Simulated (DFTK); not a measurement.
Crystal: TaC.

```
Ta C
1.0
     0.00000    2.22300    2.22300
     2.22300    0.00000    2.22300
     2.22300    2.22300    0.00000
Ta C
1 1
Cartesian
  0.0000 0.0000 0.0000
  2.2230 2.2230 2.2230
```

Base run:

- Program: DFTK 0.8.2
- Functional: LDA
- Potentials or basis: SG15 1.2 (PBE)
- Cutoff: 1225 eV
- k mesh: 10 × 10 × 10
- Occupations: fermi-dirac, width 0.05 eV
- Spin: no spin polarisation

Its results: band gap on the k mesh none (metal or under the smearing width); pressure -12.6 GPa.

After a change of settings the same cell gave: band gap on the k mesh none (metal or under the smearing width); pressure 6.4 GPa. Which change was it?
A. functional from LDA to PBEsol; potentials or basis from SG15 1.2 (PBE) to dojo.nc.sr.pbesol.v0_4_1.standard.upf (PBEsol); cutoff from 1225 eV to 1116 eV; valence electrons from 31 to 17
B. functional from LDA to PBE
C. functional from LDA to BLYP
D. functional from LDA to RPBE

B.

PBE binds less tightly than LDA, so the same cell stands under more pressure.

Caveats: the potentials were made for another functional, which shifts forces and pressure (some runs).

Time and hardware: 9 timed runs behind this (inputs of 2 atoms) needed 86 s to 2.6 min of wall time each (median 2.5 min), on one thread of various AMD EPYC processors. Among them: PBE single point (2 runs), 86 s to 2.5 min each; RPBE single point, 2.6 min. Each time covers all that its run computed. The hosts were shared, so the times are rough.
